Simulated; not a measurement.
## ³⁵Cl quadrupole couplings across 5 crystals

Computed with an electronic-structure code: DFT, r2SCAN, plane waves and PAW, scalar-relativistic, 500 eV cutoff. Q = -81.12 mb (Pyykkö 2018), I = 3/2. The cells come from the COD and the Materials Project (computed, not necessarily observed phases), with the atoms as given or relaxed (PBE, cell held). Forces reach 0.3 eV/Å in them. Spin–orbit coupling is left out, which moves gradients at and beside heavy atoms (Tl) by some per cent and at some sites by far more. At most two sites a crystal are listed; metals, magnetic cells and gradients under 0.03 × 10²¹ V/m² (0.12 where the gap is under 1 eV) that symmetry doesn't force to zero are left out, and those under about 0.1 are uncertain even in sign.

```tsv
crystal	space group	first shell of Cl	C_Q (MHz)	η
AlTlCl4	Pnma	1 Al at 2.15 Å; also 2 Tl at 3.35 Å	-19.9	0.16
AlTlCl4	Pnma	1 Al at 2.13 Å; also 1 Tl at 3.29 Å	-24.2	0.03
SnH8N2Cl6	Fm-3m	1 Sn at 2.44 Å	-30.6	0.00
SnCl4	P2_1/c	1 Sn at 2.32 Å	-48.9	0.01
SnCl4	P2_1/c	1 Sn at 2.31 Å	-49.3	0.01
Na2CdCl4	Pbam	2 Cd at 2.67 Å, 2 Na at 2.91–2.95 Å	10.9	0.28
Li2ZnCl4	Pnma	1 Zn at 2.29 Å, 3 Li at 2.55–2.73 Å	-17.5	0.22
Li2ZnCl4	Pnma	1 Zn at 2.25 Å, 3 Li at 2.54–2.63 Å	-22.5	0.06
Na2CdCl4	Pbam	1 Cd at 2.60 Å, 4 Na at 2.81–2.82 Å	-9.99	0.04
```

By the number of first neighbours, |C_Q| spans 20 to 49 MHz with 1, 11 to 23 MHz with 4.

Timing: 5 timed runs behind this (inputs of 14 to 28 atoms) took 36 s to 5.4 min of wall time each (median 3.4 min), on one thread of Arm Neoverse N1 or Arm Neoverse V1. Launch command of the longest: `dft run input.yaml --threads 1 --pin off --max-ram 2560MiB --backend cpu --events-out ev --progress --plain --runs-dir out`. The hosts were shared with other jobs. The program was a development build.
